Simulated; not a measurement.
TePb: relaxation of cell and atoms with PBEsol

Crystal: TePb.

```xyz
2
Lattice="0.0000 3.2310 3.2310 3.2310 0.0000 3.2310 3.2310 3.2310 0.0000" Properties=species:S:1:pos:R:3 pbc="T T T"
Pb    0.0000    0.0000    0.0000
Te    3.2310    3.2310    3.2310
```

| Item | Value |
| --- | --- |
| Program | unnamed code |
| Task | relaxation of cell and atoms |
| Functional | PBEsol |
| Potentials or basis | all-electron LAPW, scalar-relativistic |
| Basis error allowed | 0.001 eV/atom |
| k mesh | 7 × 7 × 7 |
| Occupations | fermi-dirac, width 0.05 eV |
| Spin | no spin polarisation |
| Target pressure | 20 GPa |

- Relaxed volume: 25.95 Å³/atom
- Relaxed cell: a = 4.187 Å, b = 4.187 Å, c = 4.187 Å, α = 60.00°, β = 60.00°, γ = 60.00°
- Space group after relaxing (to 0.05 Å): Fm-3m (No. 225)
- Energy change on relaxing (the enthalpy is what falls): +369.9 meV/atom
- Ionic steps: 7
- Pressure after relaxing: 20.0 GPa

The path:
| step | energy change (eV) | largest force (eV/Å) | volume (Å³) |
| --- | --- | --- | --- |
| 1 | 0.0000 | 0.0000 | 67.46 |
| 2 | 0.2076 | 0.0000 | 58.07 |
| 3 | 1.0882 | 0.0000 | 49.48 |
| 4 | 0.6922 | 0.0000 | 52.29 |
| 5 | 0.7367 | 0.0000 | 51.92 |
| 6 | 0.7398 | 0.0000 | 51.90 |
| 7 | 0.7398 | 0.0000 | 51.90 |

Final structure:
```yaml
crystal:
  lattice:
    - [0.00000, 2.96051, 2.96051]
    - [2.96051, 0.00000, 2.96051]
    - [2.96051, 2.96051, 0.00000]
  atoms:
    - { symbol: Pb, position: [0.00000, 0.00000, 0.00000] }
    - { symbol: Te, position: [0.50000, 0.50000, 0.50000] }
```

Wall time 18 s on 1 thread of Intel(R) Xeon(R) 6975P-C (Granite Rapids), on a shared host, peak memory 0.34 GiB.

Caveat: the volume moved by over 15 %. The run has no spin-orbit coupling, so splittings on Pb, Te are missing.
